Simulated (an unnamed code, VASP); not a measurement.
# Two plane-wave programs on VO2

Contents of INCAR:

```
ALGO = Normal
EDIFF = 1E-6
ENCUT = 520
GGA = PE
ISIF = 2
ISMEAR = -1
ISPIN = 2
LASPH = True
LCHARG = False
LMAXMIX = 4
LORBIT = 11
LREAL = False
LWAVE = False
MAGMOM = 3.5 3.5 0 0 0 0
NELM = 100
PREC = Accurate
SIGMA = 0.05
```

Contents of KPOINTS:

```
k-points
0
Gamma
  6 6 9
```

POSCAR

```
VO2
1.0
    4.4787540000      0.0000000000      0.0000000000
    0.0000000000      4.5295120000      0.0000000000
    0.0000000000      0.0000000000      3.0375100000
V O
2 4
Direct
    0.5000000000      0.5000000000      0.0000000000
    0.0000000000      0.0000000000      0.5000000000
    0.7902670000      0.1916740000      0.0000000000
    0.2097330000      0.8083260000      0.0000000000
    0.7097330000      0.6916740000      0.5000000000
    0.2902670000      0.3083260000      0.5000000000
```

input.yaml

```yaml
crystal:
  lattice:
    - [4.478754, 0.0, 0.0]
    - [0.0, 4.529512, 0.0]
    - [0.0, 0.0, 3.03751]
  atoms:
    - { symbol: V, position: [0.5, 0.5, 0.0], spin: 2.0 }
    - { symbol: V, position: [0.0, 0.0, 0.5], spin: 2.0 }
    - { symbol: O, position: [0.790267, 0.191674, 0.0] }
    - { symbol: O, position: [0.209733, 0.808326, 0.0] }
    - { symbol: O, position: [0.709733, 0.691674, 0.5] }
    - { symbol: O, position: [0.290267, 0.308326, 0.5] }
hamiltonian:
  xc: pbe
  pseudopotentials: { kind: paw }
magnetization:
  spin_polarized: true
kpoints:
  mp_grid: { grid: [6, 6, 9] }
scf:
  occupations: { method: fermi_dirac, width: 0.05 }
output:
  forces: true
  stress: true
  eigenvalues: true
```

The cell is a database's computed one.

Alike in both runs: task single point; functional PBE; k mesh 6 × 6 × 9; occupations fermi-dirac, width 0.05 eV; collinear spin, ferromagnetic start.

|  | VASP | unnamed code |
| --- | --- | --- |
| version | VASP 6.6.1 | unnamed code |
| potentials or method | VASP PAW PBE potentials, release 64 (V_sv, O) | unnamed-code PAW |
| plane-wave cutoff (eV) | 520 | 420 |
| valence electrons in the cell | 50 | 50 |

The unnamed code gave:

```
gap on the k mesh at the Fermi level (eV)                     : none
pressure (GPa)                                                : -8.4
largest component of the traceless stress (GPa)               : 11.90
rms of the force components (eV/Å)                            : 0.128
net moment per atom (μB)                                      : 0.33
size of the moment on the site where the two differ most (μB) : 0.86
```

Problem. What did VASP give for the same quantities?

Solution. gap on the k mesh at the Fermi level (eV): none; pressure (GPa): -7.7; largest component of the traceless stress (GPa): 11.78; rms of the force components (eV/Å): 0.128; net moment per atom (μB): 0.33; size of the moment on the site where the two differ most (μB): 1.08.

Site moments also hang on the region over which each program counts them. Atom by atom the forces differ by 0.002 eV/Å (rms over components). A gap of «none» marks a metal or a gap that the smearing closes.

Caveats: semilocal functionals often make such compounds metallic where correlation or magnetic order opens a gap, which also shifts bond lengths; the pressure holds a Pulay correction of +0.8 GPa for the finite cutoff (unnamed code). With open d or f shells a metallic result of PBE can be an artefact of self-interaction; +U or a hybrid may open a gap.

Run times:

|  | VASP | unnamed code |
| --- | --- | --- |
| wall time | not given | 14 s |
| run on | 1 core | 2 threads |
| processor | Intel Xeon Platinum 8559C (Emerald Rapids) | Arm Neoverse V1 |
| launch command | `mpirun -np 1 vasp_std > vasp.out` | `dft run input.yaml --threads 2 --pin off --max-ram 5120MiB --backend cpu --events-out ev --progress --plain --runs-dir out` |

Each run was timed once on a shared host, so it is rough. A run may also have computed things that aren't shown. The unnamed code was a development build. These times show the scale of the cost.
